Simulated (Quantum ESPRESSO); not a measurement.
# SnS (Cmcm) in Quantum ESPRESSO: convergence with wavefunction cutoff

Aim: find how far wavefunction cutoff must go before the results for SnS settle, at PBEsol. This setting moves, with any that are tied to it; all else stays.

Program: Quantum ESPRESSO 7.5. These are calculated values, not measurements. Logs are shortened: lines on timing, memory, paths and dates and some standing lists are left out, and cuts for length are marked.

### 1 The structure

The structure is orthorhombic, space group Cmcm (No. 63). Conventional cell: a = 4.148 Å, b = 11.480 Å, c = 4.177 Å, α = 90.00°, β = 90.00°, γ = 90.00°. Around Sn (site symmetry m2m) lie 5 S at 2.63 to 2.96 Å. Around S (site symmetry m2m) lie 5 Sn at 2.63 to 2.96 Å.

Measurements of this composition are mostly on another form, of space group No. 62.

### 2 With wavefunction cutoff 29 Ry

File pw.in:

```
&CONTROL
  calculation = 'scf'
  prefix = 'pwscf'
  outdir = './tmp'
  pseudo_dir = './pseudo'
  tprnfor = .true.
  tstress = .true.
  disk_io = 'nowf'
/
&SYSTEM
  ibrav = 0
  nat = 4
  ntyp = 2
  ecutwfc = 29
  nbnd = 28
  occupations = 'smearing'
  smearing = 'mp'
  degauss = 0.00734986
/
&ELECTRONS
  conv_thr = 8d-10
  electron_maxstep = 120
  mixing_beta = 0.5
/
ATOMIC_SPECIES
Sn   118.7100 Sn.upf
S     32.0600 S.upf
CELL_PARAMETERS angstrom
   2.0740000000   -5.7400000000    0.0000000000
   2.0740000000    5.7400000000    0.0000000000
   0.0000000000    0.0000000000    4.1770000000
ATOMIC_POSITIONS crystal
Sn     0.1200000000    0.8800000000    0.7500000000
Sn     0.8800000000    0.1200000000    0.2500000000
S      0.3490000000    0.6510000000    0.7500000000
S      0.6510000000    0.3490000000    0.2500000000
K_POINTS automatic
5 5 5 0 0 0
```

Potentials or basis: PseudoDojo 0.4.1 SR PBEsol standard.

The run is started by

```
$ OMP_NUM_THREADS=1 pw.x -in pw.in > pw.out
```

Run time: 30 s. Hardware: 1 thread of Arm Neoverse V1, shared host; peak memory 0.06 GiB.

What came out:

* Free energy: -4772.0194 eV
* Pressure: -472.5 GPa
* Largest force: 0.476 eV/Å
* Band gap on the k mesh: 1.02 eV, indirect (least direct gap 1.17 eV)

### 3 With wavefunction cutoff 36 Ry

Changes to pw.in since step 2:

```diff
@@ -13,3 +13,3 @@
   ntyp = 2
-  ecutwfc = 29
+  ecutwfc = 36
   nbnd = 28
```

Potentials or basis: PseudoDojo 0.4.1 SR PBEsol standard.

The run is started by

```
$ OMP_NUM_THREADS=1 pw.x -in pw.in > pw.out
```

Wall time 36 s (1 thread of Arm Neoverse V1, shared host); peak memory 0.07 GiB.

What came out:

| Property | Result |
| --- | --- |
| Free energy | -4843.1652 eV |
| Pressure | -246.2 GPa |
| Largest force | 0.462 eV/Å |
| Band gap on the k mesh | 0.96 eV, indirect (least direct gap 1.21 eV) |

### 4 With wavefunction cutoff 43 Ry

Changes to pw.in since step 3:

```diff
@@ -13,3 +13,3 @@
   ntyp = 2
-  ecutwfc = 36
+  ecutwfc = 43
   nbnd = 28
```

The run is started by

```
$ OMP_NUM_THREADS=1 pw.x -in pw.in > pw.out
```

It took 51 s on 1 thread of Arm Neoverse V1, shared host; peak memory 0.09 GiB.

Results:

| Quantity | Value |
| --- | --- |
| Free energy | -4870.2214 eV |
| Pressure | -101.0 GPa |
| Largest force | 0.465 eV/Å |
| Band gap on the k mesh | 0.94 eV, indirect (least direct gap 1.22 eV) |

### 5 With wavefunction cutoff 50 Ry

Changes to pw.in since step 4:

```diff
@@ -13,3 +13,3 @@
   ntyp = 2
-  ecutwfc = 43
+  ecutwfc = 50
   nbnd = 28
```

The run is started by

```
$ OMP_NUM_THREADS=1 pw.x -in pw.in > pw.out
```

Run time: 72 s. Hardware: 1 thread of Arm Neoverse V1, shared host; peak memory 0.11 GiB.

Results:

| Item | Value |
| --- | --- |
| Free energy | -4878.4398 eV |
| Pressure | -33.0 GPa |
| Largest force | 0.453 eV/Å |
| Band gap on the k mesh | 0.93 eV, indirect (least direct gap 1.23 eV) |

### 6 With wavefunction cutoff 58 Ry

Changes to pw.in since step 5:

```diff
@@ -13,3 +13,3 @@
   ntyp = 2
-  ecutwfc = 50
+  ecutwfc = 58
   nbnd = 28
```

Potentials or basis: PseudoDojo 0.4.1 SR PBEsol standard.

The run is started by

```
$ OMP_NUM_THREADS=1 pw.x -in pw.in > pw.out
```

It took 80 s on 1 thread of Arm Neoverse V1, shared host; peak memory 0.13 GiB.

Results (log left out):

```
Free energy            : -4880.3895 eV
Pressure               : -8.9 GPa
Largest force          : 0.454 eV/Å
Band gap on the k mesh : 0.93 eV, indirect (least direct gap 1.23 eV)
```

### 7 With wavefunction cutoff 65 Ry

Changes to pw.in since step 6:

```diff
@@ -13,3 +13,3 @@
   ntyp = 2
-  ecutwfc = 58
+  ecutwfc = 65
   nbnd = 28
```

The run is started by

```
$ OMP_NUM_THREADS=1 pw.x -in pw.in > pw.out
```

It took 97 s on 1 thread of Arm Neoverse V1, shared host; peak memory 0.15 GiB.

Results (log left out):

| Item | Value |
| --- | --- |
| Free energy | -4880.6055 eV |
| Pressure | -4.7 GPa |
| Largest force | 0.453 eV/Å |
| Band gap on the k mesh | 0.93 eV, indirect (least direct gap 1.23 eV) |

### 8 With wavefunction cutoff 72 Ry

Changes to pw.in since step 7:

```diff
@@ -13,3 +13,3 @@
   ntyp = 2
-  ecutwfc = 65
+  ecutwfc = 72
   nbnd = 28
```

The run is started by

```
$ OMP_NUM_THREADS=1 pw.x -in pw.in > pw.out
```

Wall time 1.7 min (1 thread of Arm Neoverse V1, shared host); peak memory 0.17 GiB.

Results (log left out):

| Quantity | Value |
| --- | --- |
| Free energy | -4880.6211 eV |
| Pressure | -4.2 GPa |
| Largest force | 0.453 eV/Å |
| Band gap on the k mesh | 0.93 eV, indirect (least direct gap 1.23 eV) |

### 9 With wavefunction cutoff 86 Ry

Changes to pw.in since step 8:

```diff
@@ -13,3 +13,3 @@
   ntyp = 2
-  ecutwfc = 72
+  ecutwfc = 86
   nbnd = 28
```

Potentials or basis: PseudoDojo 0.4.1 SR PBEsol standard.

The run is started by

```
$ OMP_NUM_THREADS=1 pw.x -in pw.in > pw.out
```

Run time: 2.6 min. Hardware: 1 thread of Arm Neoverse V1, shared host; peak memory 0.22 GiB.

Results (log left out):

| Property | Result |
| --- | --- |
| Free energy | -4880.6218 eV |
| Pressure | -4.2 GPa |
| Largest force | 0.453 eV/Å |
| Band gap on the k mesh | 0.93 eV, indirect (least direct gap 1.23 eV) |

### 10 With wavefunction cutoff 108 Ry

Changes to pw.in since step 9:

```diff
@@ -13,3 +13,3 @@
   ntyp = 2
-  ecutwfc = 86
+  ecutwfc = 108
   nbnd = 28
```

Potentials or basis: PseudoDojo 0.4.1 SR PBEsol standard.

The run is started by

```
$ OMP_NUM_THREADS=1 pw.x -in pw.in > pw.out
```

pw.out:

```text
This program is part of the open-source Quantum ESPRESSO suite
     for quantum simulation of materials; please cite
[... 9 lines left out ...]
     --------------------
     sticks:   dense  smooth     PW     G-vecs:    dense   smooth      PW
     Sum        2915    2915    839               101687   101687   15565

     Using Slab Decomposition

     bravais-lattice index     =            0
     lattice parameter (alat)  =      11.5334  a.u.
     unit-cell volume          =     671.1378 (a.u.)^3
     number of atoms/cell      =            4
     number of atomic types    =            2
     number of electrons       =        40.00
     number of Kohn-Sham states=           28
     kinetic-energy cutoff     =     108.0000  Ry
     charge density cutoff     =     432.0000  Ry
     scf convergence threshold =      8.0E-10
     mixing beta               =       0.5000
     number of iterations used =            8  plain     mixing
     Exchange-correlation= PBESOL
                           (   1   4  10   8   0   0   0)

     celldm(1)=  11.533380  celldm(2)=   0.000000  celldm(3)=   0.000000
     celldm(4)=   0.000000  celldm(5)=   0.000000  celldm(6)=   0.000000

     crystal axes: (cart. coord. in units of alat)
               a(1) = (   0.339822  -0.940490   0.000000 )
               a(2) = (   0.339822   0.940490   0.000000 )
               a(3) = (   0.000000   0.000000   0.684395 )

     reciprocal axes: (cart. coord. in units 2 pi/alat)
               b(1) = (  1.471360 -0.531638  0.000000 )
               b(2) = (  1.471360  0.531638 -0.000000 )
               b(3) = ( -0.000000  0.000000  1.461145 )

     PseudoPot. # 1 for Sn read from file:
     Sn.upf
     Pseudo is Norm-conserving + core correction, Zval = 14.0
     Generated using ONCVPSP code by D. R. Hamann
     Using radial grid of 1628 points,  6 beta functions with:
                l(1) =   0
                l(2) =   0
                l(3) =   1
                l(4) =   1
                l(5) =   2
                l(6) =   2

     PseudoPot. # 2 for S  read from file:
     S.upf
     Pseudo is Norm-conserving + core correction, Zval =  6.0
     Generated using ONCVPSP code by D. R. Hamann
     Using radial grid of 1146 points,  6 beta functions with:
                l(1) =   0
                l(2) =   0
                l(3) =   1
                l(4) =   1
                l(5) =   2
                l(6) =   2

     atomic species   valence    mass     pseudopotential
     Sn               14.00   118.71000     Sn( 1.00)
     S                 6.00    32.06000     S ( 1.00)

      8 Sym. Ops., with inversion, found ( 4 have fractional translation)

   Cartesian axes

     site n.     atom                  positions (alat units)
         1        Sn     tau(   1) = (   0.3398216   0.7147723   0.5132961  )
         2        Sn     tau(   2) = (   0.3398216  -0.7147723   0.1710987  )
         3        S      tau(   3) = (   0.3398216   0.2840280   0.5132961  )
         4        S      tau(   4) = (   0.3398216  -0.2840280   0.1710987  )

     number of k points=    27  Methfessel-Paxton smearing, width (Ry)=  0.0073
                       cart. coord. in units 2pi/alat
        k(    1) = (   0.0000000   0.0000000   0.0000000), wk =   0.0160000
        k(    2) = (   0.0000000   0.0000000   0.2922290), wk =   0.0320000
        k(    3) = (   0.0000000   0.0000000   0.5844579), wk =   0.0320000
        k(    4) = (   0.2942720   0.1063276   0.0000000), wk =   0.0640000
        k(    5) = (   0.2942720   0.1063276   0.2922290), wk =   0.1280000
        k(    6) = (   0.2942720   0.1063276   0.5844579), wk =   0.1280000
[... 19 lines left out ...]
        k(   26) = (  -0.0000000  -0.4253103   0.2922290), wk =   0.0640000
        k(   27) = (  -0.0000000  -0.4253103   0.5844579), wk =   0.0640000

     Dense  grid:   101687 G-vectors     FFT dimensions: (  80,  80,  54)

     Initial potential from superposition of free atoms

     starting charge      39.9971, renormalised to      40.0000
     Starting wfcs are   26 randomized atomic wfcs +    2 random wfcs

     Self-consistent Calculation

     iteration #  1     ecut=   108.00 Ry     beta= 0.50
     Davidson diagonalization with overlap
     ethr =  1.00E-02,  avg # of iterations =  4.1

     Threshold (ethr) on eigenvalues was too large:
     Diagonalizing with lowered threshold

     Davidson diagonalization with overlap
     ethr =  4.62E-04,  avg # of iterations =  2.0

     total energy              =    -358.66471990 Ry
     estimated scf accuracy    <       0.18007342 Ry

     iteration #  2     ecut=   108.00 Ry     beta= 0.50
     Davidson diagonalization with overlap
     ethr =  4.50E-04,  avg # of iterations =  2.1

     total energy              =    -358.71124332 Ry
     estimated scf accuracy    <       0.03950598 Ry

     iteration #  3     ecut=   108.00 Ry     beta= 0.50
     Davidson diagonalization with overlap
     ethr =  9.88E-05,  avg # of iterations =  2.6

     total energy              =    -358.71873005 Ry
     estimated scf accuracy    <       0.00263274 Ry

     iteration #  4     ecut=   108.00 Ry     beta= 0.50
     Davidson diagonalization with overlap
     ethr =  6.58E-06,  avg # of iterations =  5.4

     total energy              =    -358.71905976 Ry
     estimated scf accuracy    <       0.00058576 Ry

     iteration #  5     ecut=   108.00 Ry     beta= 0.50
     Davidson diagonalization with overlap
     ethr =  1.46E-06,  avg # of iterations =  2.5
[... 15 lines left out ...]
     total energy              =    -358.71912071 Ry
     estimated scf accuracy    <       0.00000091 Ry

     iteration #  8     ecut=   108.00 Ry     beta= 0.50
     Davidson diagonalization with overlap
     ethr =  2.27E-09,  avg # of iterations =  2.0

     total energy              =    -358.71912087 Ry
     estimated scf accuracy    <          9.9E-09 Ry

     iteration #  9     ecut=   108.00 Ry     beta= 0.50
     Davidson diagonalization with overlap
     ethr =  2.48E-11,  avg # of iterations =  4.0

     total energy              =    -358.71912088 Ry
     estimated scf accuracy    <          1.3E-09 Ry

     iteration # 10     ecut=   108.00 Ry     beta= 0.50
     Davidson diagonalization with overlap
     ethr =  3.27E-12,  avg # of iterations =  2.0

     End of self-consistent calculation

          k = 0.0000 0.0000 0.0000 ( 12705 PWs)   bands (ev):

   -13.3354 -13.3345 -13.3230 -13.3098 -13.3049 -13.3043 -13.2808 -13.2806
   -13.2733 -13.2366  -5.5175  -3.8053   1.9972   2.2716   3.4121   4.4214
     4.8617   5.7079   6.1936   7.3525  11.6264  11.7466  11.9006  12.2362
    12.9730  13.5723  13.5891  14.1526

          k = 0.0000 0.0000 0.2922 ( 12712 PWs)   bands (ev):

   -13.3318 -13.3282 -13.3228 -13.3140 -13.3099 -13.2965 -13.2818 -13.2773
   -13.2718 -13.2438  -5.3050  -3.8461   1.3526   2.0822   3.2530   4.9342
     5.1297   5.9199   6.6112   7.0961  10.7435  10.8208  11.2784  12.1674
    12.4172  12.7999  13.6451  15.2402

          k = 0.0000 0.0000 0.5845 ( 12672 PWs)   bands (ev):

   -13.3282 -13.3277 -13.3195 -13.3180 -13.3042 -13.2884 -13.2796 -13.2728
   -13.2707 -13.2605  -4.7479  -4.1382   0.8323   1.2558   3.8478   4.8251
     5.7958   6.2179   7.2102   7.3734   9.3951   9.4146   9.7779  10.3622
    12.9939  13.0936  15.6993  16.9091

          k = 0.2943 0.1063 0.0000 ( 12716 PWs)   bands (ev):

   -13.3323 -13.3296 -13.3219 -13.3131 -13.3057 -13.2977 -13.2861 -13.2809
   -13.2715 -13.2384  -5.2843  -3.8511   1.1450   2.0292   3.4017   4.7469
     5.2995   6.3010   6.6732   7.2949   9.9031  11.0909  11.7408  12.0036
    12.4079  12.9218  14.0731  14.7864

          k = 0.2943 0.1063 0.2922 ( 12707 PWs)   bands (ev):
[... 139 lines left out ...]
          k =-0.0000-0.4253 0.0000 ( 12670 PWs)   bands (ev):

   -13.3406 -13.3284 -13.3143 -13.3120 -13.2998 -13.2992 -13.2920 -13.2850
   -13.2614 -13.2480  -5.2829  -4.1620   0.7021   3.2643   4.5090   4.7511
     5.4735   5.7317   6.1797   7.3404   8.9123  11.2704  11.5932  12.3568
    12.5349  13.1826  14.2164  14.8278

          k =-0.0000-0.4253 0.2922 ( 12729 PWs)   bands (ev):

   -13.3374 -13.3222 -13.3172 -13.3160 -13.3044 -13.2978 -13.2885 -13.2777
   -13.2639 -13.2507  -5.0912  -4.1148   0.4008   2.2083   4.8000   4.8694
     5.6084   6.3074   6.7642   7.3727   9.3224   9.5120  11.2409  12.0917
    12.3085  13.2630  13.8412  14.8085

          k =-0.0000-0.4253 0.5845 ( 12712 PWs)   bands (ev):

   -13.3318 -13.3267 -13.3171 -13.3127 -13.3071 -13.2990 -13.2802 -13.2708
   -13.2655 -13.2564  -4.6132  -4.1848   0.1515   0.8066   5.4912   5.5628
     6.0687   6.2860   6.7314   7.4869   8.9294  10.1658  10.2131  10.8392
    10.9260  11.8986  15.5822  15.6196

     the Fermi energy is     8.2090 ev

!    total energy              =    -358.71912088 Ry
     estimated scf accuracy    <          2.1E-10 Ry
     smearing contrib. (-TS)   =       0.00000000 Ry
     internal energy E=F+TS    =    -358.71912088 Ry

     The total energy is F=E-TS. E is the sum of the following terms:
     one-electron contribution =    -114.76829208 Ry
     hartree contribution      =      80.61151673 Ry
     xc contribution           =     -99.68871683 Ry
     ewald contribution        =    -224.87362870 Ry

     convergence has been achieved in  10 iterations

     Forces acting on atoms (cartesian axes, Ry/au):

     atom    1 type  1   force =    -0.00000000   -0.01763313    0.00000000
     atom    2 type  1   force =     0.00000000    0.01763313    0.00000000
     atom    3 type  2   force =     0.00000000    0.00268383    0.00000000
     atom    4 type  2   force =    -0.00000000   -0.00268383    0.00000000

     Total force =     0.025224     Total SCF correction =     0.000087

     Computing stress (Cartesian axis) and pressure

          total   stress  (Ry/bohr**3)                   (kbar)     P=      -42.07
  -0.00031902   0.00000000   0.00000000          -46.93        0.00        0.00
  -0.00000000  -0.00021362   0.00000000           -0.00      -31.42        0.00
   0.00000000   0.00000000  -0.00032541            0.00        0.00      -47.87

=------------------------------------------------------------------------------=
   JOB DONE.
=------------------------------------------------------------------------------=
```

It took 3.6 min on 1 thread of Arm Neoverse V1, shared host; peak memory 0.3 GiB.

What came out:

* Free energy: -4880.6223 eV
* Pressure: -4.2 GPa
* Largest force: 0.453 eV/Å
* Band gap on the k mesh: 0.93 eV, indirect (least direct gap 1.23 eV)

### 11 Result

```csv
wavefunction cutoff,"energy less the tightest run, at zero smearing (meV/atom)",pressure (GPa),largest force (eV/Å),gap on the mesh (eV),SCF cycles,CPU time (s),peak memory (GiB)
29 Ry,27150.71,-472.47,0.476,1.022,12,30,0.06
36 Ry,9364.26,-246.23,0.462,0.957,10,36,0.07
43 Ry,2600.23,-101.04,0.465,0.938,9,51,0.09
50 Ry,545.62,-32.99,0.453,0.933,10,72,0.11
58 Ry,58.19,-8.86,0.454,0.931,10,80,0.13
65 Ry,4.19,-4.72,0.453,0.930,10,97,0.15
72 Ry,0.29,-4.22,0.453,0.930,10,100,0.17
86 Ry,0.11,-4.21,0.453,0.930,10,150,0.22
108 Ry,0.00,-4.21,0.453,0.930,10,220,0.3
```

Against the tightest run, the energy stays within 1 meV/atom from 72 Ry on; the pressure stays within 0.1 GPa from 72 Ry on; the largest force stays within 0.005 eV/Å from 50 Ry on; the gap on the mesh stays within 0.01 eV from 43 Ry on. The tightest run that finished is the yardstick and may itself not be fully converged.

Caveats: this smearing can shift energies of a crystal with a gap; spin-orbit coupling is left out, which moves the levels of the heavy elements; an odd mesh through Γ misses points on the zone boundary, where band edges often lie; the cell was measured hot, at 905 K.
